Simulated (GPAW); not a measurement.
Runs of GPAW 26.7.0 on AgBr. The structure is cubic, space group Fm-3m (No. 225). Conventional cell: a = 5.740 Å, b = 5.740 Å, c = 5.740 Å, α = 90.00°, β = 90.00°, γ = 90.00°. Around Ag (site symmetry m-3m) lie 6 Br at 2.87 Å. Br (site symmetry m-3m) has 6 Ag at 2.87 Å as nearest neighbours. 

```tsv
task	level	potentials or basis	cell	smearing	optimizer	fmax	max steps	target pressure	convergence	gap on the mesh (eV)	pressure (GPa)
relaxation of cell and atoms	PBEsol+D3(BJ)	PAW data sets generated in the run's folder for this functional, pw	relaxed to 2 GPa	fermi-dirac 0.05 eV	FIRE	0.05 eV/Å	40	2 GPa	density=1e-05 forces=0.0001	0.49	2.1
single point	PBE	GPAW PAW data sets (gpaw-data 1.2.1), pw	as given	gaussian 0.026 eV	-	-	-	-	-	0.66	2.5
single point	PBE	GPAW PAW data sets (gpaw-data 1.2.1), pw	as given	gaussian 0.016 eV	-	-	-	-	-	0.66	2.5
relaxation of cell and atoms	revPBE+D3(BJ)	the program's PAW data sets (release 1.2.1) made for this functional, pw	relaxed	fermi-dirac 0.05 eV	FIRE	0.01 eV/Å	60	-	density=1e-05 forces=0.0001	(a)	-0.1
single point	PBE	GPAW PAW data sets (gpaw-data 1.2.1), pw	as given	gaussian 0.024 eV	-	-	-	-	-	0.66	2.5
single point	PBE	GPAW PAW data sets (gpaw-data 1.2.1), pw	as given	gaussian 0.014 eV	-	-	-	-	-	0.66	2.5
single point	PBE	GPAW PAW data sets (gpaw-data 1.2.1), pw	as given	gaussian 0.023 eV	-	-	-	-	-	0.66	2.5
single point	PBE	GPAW PAW data sets (gpaw-data 1.2.1), pw	as given	gaussian 0.019 eV	-	-	-	-	-	0.66	2.5
```

Alike in all rows: no spin polarisation; k mesh 8 × 8 × 8; cutoff (eV) 600.

Q: Fill in the values left out.

A: (a) 0.78.

Caveats: the real-space grid changes only in steps as the cell moves (some runs).

A k mesh can miss the band edges, and the runs leave out spin-orbit coupling on Ag, Br.

Wall time of the runs with 2 atoms in the input: PBE single point (6 runs), 18 to 19 s each; revPBE+D3(BJ) cell relaxation, 91 s; PBEsol+D3(BJ) cell relaxation, 1.8 min. They ran on one thread of Arm Neoverse V1. Each time covers all that its run computed. The hosts were shared with other jobs, which can slow a run.
